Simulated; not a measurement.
## YTe: input and output

input.yaml

```yaml
crystal:
  lattice:
    - [0.0, 3.024232, 3.024232]
    - [3.024232, 0.0, 3.024232]
    - [3.024232, 3.024232, 0.0]
  atoms:
    - { symbol: "Y", position: [0.0, 0.0, 0.0] }
    - { symbol: Te, position: [0.5, 0.5, 0.5] }
  symmetry: { tolerance: 0.0003 }
kpoints:
  mp_grid: { grid: [10, 10, 10], shift: [0, 0, 0] }
  band_path:
    path:
      - [0.0, 0.0, 0.0]
      - [0.5, 0.0, 0.5]
      - [0.625, 0.25, 0.625]
      - [0.375, 0.375, 0.75]
      - [0.0, 0.0, 0.0]
      - [0.5, 0.5, 0.5]
      - [0.5, 0.25, 0.75]
      - [0.5, 0.0, 0.5]
    npoints: 8
magnetization:
  spin_polarized: false
scf:
  occupations: { method: fermi_dirac }
  lower_state_search: "off"
  max_iter: 200
hamiltonian:
  pseudopotentials: { kind: paw }
  xc: pbe
basis:
  ecutwfc: 420
  fft_grid_basis: typed
output:
  forces: true
  stress: true
  eigenvalues: true
  bader: true
  populations: true
  elf: true
  write_potential: true
  volumetric_format: npy
  dos:
    e_range: [-12, 8]
    de: 0.05
    projected: { site_lists: { Te: [Te], "Y": ["Y"] } }
checkpoint:
  read: saved_state
```

The saved state is an earlier solution for the same cell, perhaps on another mesh. 

Excerpt of what it printed:

```
Pseudopotentials: kind: paw
Pseudopotential: Y, paw, valence charge 11, recommended cutoff 420 eV (normal), Y.paw
Pseudopotential: Te, paw, valence charge 16, recommended cutoff 420 eV (normal), Te.paw
Functional definition: PBE
  exchange = pbe_x(kappa = kappa, mu = beta*pi^2/3)
  correlation = pbe_c(beta = beta)
Crystal: 2 atoms, lattice volume = 55.319 Å³
Basis set: ecut = 420 eV, 1067 PW (Γ), exchange–correlation on 60×60×60 points (8 copies of the dense FFT grid, shifted against one another)
Bands: 18, of which v1, the nominal top of the filled ones, is band 14 counted from 1 (13 counted from 0)
Symmetry: 48 space group operations
Space group: Fm-3m (ITA 225), of the structure as read, at distance tolerance 1.1e-3 Å
k-points: 47 of 1000
Initial density: read from a saved state, or passed on in memory by an earlier SCF of this step, an earlier step, the calling program or the single point that the run made first
Functional: x = pbe(κ = 0.804, μ = 0.2195), c = pbe(β = 0.0667)
SCF iter   1: F=—  Δρ=5.09e-4  dr2=1.72e-4
SCF iter   2: F=—  Δρ=3.39e-4  dr2=8.48e-5
SCF iter   3: F=—  Δρ=7.45e-5  dr2=4.85e-6
SCF iter   4: F=—  Δρ=2.32e-5  dr2=3.39e-7
SCF iter   5: F=-10831.2442 eV  Δρ=2.25e-6  dr2=1.71e-9
Free energy (F): -10831.2442 eV
Harris-Foulkes:  -10831.2442 eV  (|F-HF|=2.44e-10)
Internal energy: -10831.2068 eV  (E = F + TS)
E sigma→0 (E₀):  -10831.2255 eV
Entropy (-TS):   -0.0373 eV (-18.664 meV/atom)
Fermi energy:    12.7016 eV
--- Stress (GPa, compression-positive) ---
        4.2218       0.0000       0.0000
        0.0000       4.2218       0.0000
        0.0000       0.0000       4.2218
  P = ⅓ Tr σ = 4.2218 GPa (42.218 kbar)
--- Löwdin populations: 2 sites ---
  site symbol       q [e]
     0      Y     10.8613
     1     Te     16.0544
  spilling = 0.0031 (of n_electrons = 27.0000)
--- Bader charges: 2 sites ---
  site symbol  charge [e]  shift [e]
     0      Y      1.5103     0.0000
     1     Te     -1.5103     0.0000
```

Origin: a database entry at a rescaled volume. Caveats: odd electron count without spin polarisation, so a magnetic state may lie lower.

Run time: the run behind this (2 atoms in its input) needed 10 s of wall time on one thread (processor not recorded). The program was a development build.
